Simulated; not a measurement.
# HfTe2 (P-3m1): further runs, part 2 of 2

The steps go on from the part before.

## 4. Wannier functions, r2SCAN+rVV10

File input.yaml:

```yaml
crystal:
  lattice:
    - [3.9924001523, 0.0, 0.0]
    - [-1.9962000762, 3.457519954, 0.0]
    - [0.0, 0.0, 7.03236271]
  atoms:
    - { symbol: Hf, position: [0.0, 0.0, 0.0] }
    - { symbol: Te, position: [0.6666666667, 0.3333333333, 0.75269935] }
    - { symbol: Te, position: [0.3333333333, 0.6666666667, 0.24730065] }
hamiltonian:
  xc: r2scan
  pseudopotentials: { kind: nc, accuracy: standard }
  dispersion: rvv10
kpoints:
  mp_grid: { grid: [8, 8, 4] }
scf:
  occupations: { method: methfessel_paxton, width: 0.15 }
  n_extra_bands: 18
output:
  eigenvalues: true
  wannier:
    kmesh: [4, 4, 4]
    projections: [{ site: 1, l: p }, { site: 2, l: p }, { site: 0, l: d }]
    minimise: true
    write_xyz: true
    disentanglement: { window: [-0.5, 21.0], frozen_window: [1.0, 9.3] }
  write_density: true
  write_potential: true
  elf: true
  volumetric_format: npy
```

File wannier.win:

```
! dft wannier90 interface
! projections by site (counted from 0) and shell: 1 5P, 2 5P, 0 5D
! states of the run's bands (counted from 1): 1-39
num_bands = 39
num_wann  = 11
num_iter  = 2000
dis_win_min = -0.5
dis_win_max = 21.0
dis_froz_min = 1.0
dis_froz_max = 9.3
dis_num_iter = 10000
guiding_centres = true
write_xyz = true

begin unit_cell_cart
Ang
       3.9924001523204025    2.886749445300276e-11                      0.0
      -1.9962000761852012        3.457519953967897                      0.0
                      0.0                      0.0               7.03236271
end unit_cell_cart

begin atoms_frac
Hf                       0.0                      0.0                      0.0
Te        0.6666666666666666       0.3333333333333333               0.75269935
Te        0.3333333333333333       0.6666666666666666               0.24730065
end atoms_frac

mp_grid = 4 4 4

begin kpoints
                      0.0                      0.0                      0.0
                      0.0                      0.0                     0.25
                      0.0                      0.0                      0.5
                      0.0                      0.0                     0.75
                      0.0                     0.25                      0.0
                      0.0                     0.25                     0.25
[... 56 lines left out ...]
                     0.75                     0.75                      0.5
                     0.75                     0.75                     0.75
end kpoints

fermi_energy = 9.020566902371833

begin projections
f=0.6666666666666666,0.3333333333333333,0.75269935: p
f=0.3333333333333333,0.6666666666666666,0.24730065: p
f=0.0,0.0,0.0: d
end projections
```

File wannier_centres.xyz:

```xyz
14
Wannier centres, written by dft wannier90 interface
X          1.99615998       1.15243914       5.25442432
X          2.00360071       1.10454817       5.41285014
X          1.98955676       1.20309112       5.41277017
X         -0.00004496       2.30495376       1.77793837
X          0.04601271       2.32723762       1.61959533
X         -0.04388822       2.28450986       1.61950979
X          0.00006625       0.00002957       0.00010780
X         -0.00003743      -0.00002202      -0.00000763
X         -0.00000334      -0.00003938       0.00000676
X         -0.00001051       0.00006628      -0.00009958
X         -0.00000772      -0.00002352      -0.00000734
Hf         0.00000000       0.00000000       0.00000000
Te         1.99620008       1.15250665       5.29325484
Te        -0.00000000       2.30501330       1.73910787
```

Potentials or basis: PseudoDojo standard (PBE files).

The run is started by

```bash
$ dft run input.yaml --threads 2 --pin off --max-ram 5120MiB --backend cpu --events-out ev --progress --plain --runs-dir out
```

The log of the run:

```text
Warning: hamiltonian.xc reads the kinetic-energy density τ on the library's norm-conserving files, and those of Hf, Te were made for PBE. This build holds files of Hf that were made for r²SCAN, which a deck under this functional can read where it names no table (hamiltonian.pseudopotentials.accuracy or source), types no xc_functional and has no exact exchange, max_exx_coeff or level of output.embedding that keeps them out. To compare such runs, type hamiltonian.pseudopotentials: {kind: paw, frozen_core: stored} on both or, where PAW refuses one, {kind: nc, accuracy: standard}
Warning: RAYON_NUM_THREADS=2 ignored (pool sized by the plan → 2); use --threads N
scf.n_extra_bands = 18 over 22 filled bands (N_el = 44.0): the run solves 40 bands
Engine: dft, x86_64-unknown-linux-gnu
Pseudopotentials: kind: nc
Pseudopotential: Hf, nc, valence charge 12, recommended cutoff 789.130201 eV (normal), Hf.nc.paw (PseudoDojo's, or run here from an input of PseudoDojo's; its table is named by hamiltonian.pseudopotentials.accuracy)
Pseudopotential: Te, nc, valence charge 16, recommended cutoff 1120 eV (normal), Te.nc.paw (PseudoDojo's, or run here from an input of PseudoDojo's; its table is named by hamiltonian.pseudopotentials.accuracy)
Functional definition: r2SCAN+rVV10
  parameter k0 = 0.174
  parameter k1 = 0.065
  parameter a1 = 4.9479
  exchange = r2scan_x(k0 = k0, k1 = k1, a1 = a1)
  correlation = r2scan_c + rvv10(11.95, 0.0093)
Crystal: 3 atoms, lattice volume = 97.073 Å³
Basis set: ecut = 1120 eV, 8223 PW (Γ)
Bands: 40, of which v1, the nominal top of the filled ones, is band 22 counted from 1 (21 counted from 0)
Symmetry: 12 space group operations
Space group: P-3m1 (ITA 164), of the structure as read, at distance tolerance 4.6e-5 Å
k-points: 35 of 256
[... 20 lines left out ...]
the Wannier pass solved 16 of the 64 points of its mesh, and has the states at the others by symmetry: states obtained by the crystal's operations at points that were solved too leave a residual of 3.50e-13 eV (read by the count's bands and the next), within 6.67e-6 eV
NSCF: frozen V_eff on 16 k-points
the Wannier pass solved 16 of the 64 points of its mesh, and has the states at the others by symmetry: states obtained by the crystal's operations at points that were solved too leave a residual of 8.29e-13 eV (read by the count's bands and the next), within 6.67e-6 eV
SCF converged after 9 iterations
Stability not checked: this state was not tested for a lower state beside it, because cold or Methfessel-Paxton smearing, or corrected tetrahedra, fill the levels in a way that the test cannot read (fill_not_monotonic; see scf.lower_state_search)
Free energy (F): -7354.096441 eV
Harris-Foulkes:  -7354.096441 eV  (|F-HF|=3.04e-8)
Internal energy: -7354.095222 eV  (E = F + TS)
E sigma→0 (E₀):  -7354.096136 eV
Entropy (-TS):   -0.001219 eV (-0.406 meV/atom)
Fermi energy:    9.020567 eV
--- Per-component energies (eV) ---
  E_band       = -748.582104
  E_kinetic    = 3490.266660
  E_local      = -5441.726006  (includes V_loc(G=0)·N_el)
  E_nonlocal   = -1518.479889
  E_hartree    = 1919.392826
  E_xc         = -1841.244389
  E_vxc        = -1208.118731  (∫ρ·V_xc dr)
  E_vtau       = 90.689345  (kinetic-family band-sum trace: ∫τ·v_τ [+ j·A + Jᵃ·Aᵃ] dr)
  E_ewald      = -3962.304424
  E_smearing   = -0.001219  (= −TS)
  E_closure    = 0.000000  (closes the sum)
  Σ components = -7354.096441   (vs F -7354.096441, Δ=0.00e0)
--- Band table (eV; the first three rows and the last of 35) ---
  k-point 0: bands = ["-56.2821", "-27.7692", "-27.7692", "-27.7634", "-27.7634", "-27.7426", "-27.7426", "-27.7412", "-27.7412", "-27.7315", "-27.7303", "-23.9907", "-23.9764", "-23.9764", "-3.8640", "-2.5694", "3.7642", "6.4874", "6.4874", "8.5418", "9.0714", "9.0714", "9.8865", "9.8865", "9.9390", "12.9736", "12.9736", "13.3853", "13.7709", "16.7504", "16.7504", "18.7474", "18.8745", "20.1358", "20.4072", "20.7280", "20.7280", "20.8626", "20.8626", "21.1287"]
  k-point 1: bands = ["-56.2821", "-27.7694", "-27.7694", "-27.7632", "-27.7632", "-27.7426", "-27.7426", "-27.7413", "-27.7413", "-27.7313", "-27.7304", "-23.9907", "-23.9764", "-23.9764", "-3.7837", "-2.7099", "4.1738", "6.5045", "6.5045", "7.5429", "9.0064", "9.0064", "9.8806", "9.8806", "10.2698", "13.1184", "13.1184", "13.8432", "14.2673", "16.7633", "16.7633", "17.6230", "18.6380", "19.7486", "19.7486", "19.8416", "21.1585", "21.6516", "21.6516", "22.0775"]
  k-point 2: bands = ["-56.2821", "-27.7697", "-27.7697", "-27.7630", "-27.7630", "-27.7425", "-27.7425", "-27.7413", "-27.7413", "-27.7310", "-27.7308", "-23.9907", "-23.9764", "-23.9764", "-3.6800", "-2.8712", "4.7947", "6.5222", "6.5222", "6.5657", "8.9432", "8.9432", "9.8744", "9.8744", "10.4048", "13.2714", "13.2714", "13.9875", "15.3625", "16.7380", "16.7380", "17.0156", "17.9290", "19.2201", "19.4942", "19.4942", "21.2457", "21.2457", "22.0697", "23.5591"]
  k-point 34: bands = ["-56.2805", "-27.7694", "-27.7643", "-27.7625", "-27.7610", "-27.7434", "-27.7434", "-27.7418", "-27.7410", "-27.7277", "-27.7274", "-24.0342", "-24.0139", "-23.9639", "-2.3494", "-2.2515", "4.2693", "4.9381", "5.3921", "6.0612", "6.6030", "6.8553", "10.2469", "11.0130", "11.1242", "12.7125", "13.6364", "14.6904", "14.7583", "15.8754", "16.2801", "17.6202", "18.9139", "19.8786", "19.9163", "21.7045", "21.7094", "23.2156", "23.3112", "24.5613"]
Wannier search: line search 1 of at most 10000: gauge-dependent spread (as the search counts it) 1.0838050 Å², largest recent change 6.3e-1 Å² and fall left 4.0e-4 Å² against conv_tol 1.0e-10 Å², 0 stops escaped
Wannier search: line search 100 of at most 10000: gauge-dependent spread (as the search counts it) 1.0714734 Å², largest recent change 1.8e-7 Å² and fall left 2.2e-9 Å² against conv_tol 1.0e-10 Å², 2 stops escaped
```

Run time: 72 s. Hardware: 2 threads of Intel Xeon Platinum 8175M at 2.50GHz (Skylake/Cascade Lake), shared host; peak memory 1 GiB.

Results:

- Free energy: -7354.0964 eV
- Band gap on the k mesh: none (metal or under the smearing width)
- Total Wannier spread: 23.45 Å² over 11 functions

Levels at points of the mesh, in eV from the Fermi level:
```csv
k point,band 18,band 19,band 20,band 21,band 22,band 23,band 24,band 25,band 26,band 27
"(0.00, 0.00, 0.00)",-2.53,-2.53,-0.48,0.05,0.05,0.87,0.87,0.92,3.95,3.95
"(0.00, 0.00, -0.50)",-2.50,-2.50,-2.45,-0.08,-0.08,0.85,0.85,1.38,4.25,4.25
"(0.00, -0.50, 0.00)",-3.75,-2.88,-2.61,-2.54,-1.56,0.14,2.32,2.40,3.50,4.52
"(0.00, -0.50, -0.50)",-4.21,-2.88,-2.67,-1.62,-1.33,-0.04,2.32,2.42,3.99,3.99
```

Wannier centres (Å) and spreads (Å²):
```tsv
function	x	y	z	spread
1	0.000	0.000	0.000	1.784
2	0.000	0.000	0.000	1.784
3	0.000	0.000	0.000	1.784
4	0.000	0.000	0.000	1.849
5	0.000	0.000	0.000	1.849
6	-0.044	2.284	1.619	2.351
7	2.004	1.105	5.413	2.351
8	1.990	1.203	5.413	2.351
9	0.046	2.327	1.620	2.351
10	0.000	2.305	1.778	2.498
11	1.996	1.152	5.254	2.498
```

Caveat: the meta-GGA runs on potentials made for a GGA; some levels weren't fully converged. Spin-orbit coupling is left out, which matters for the levels of Hf, Te.
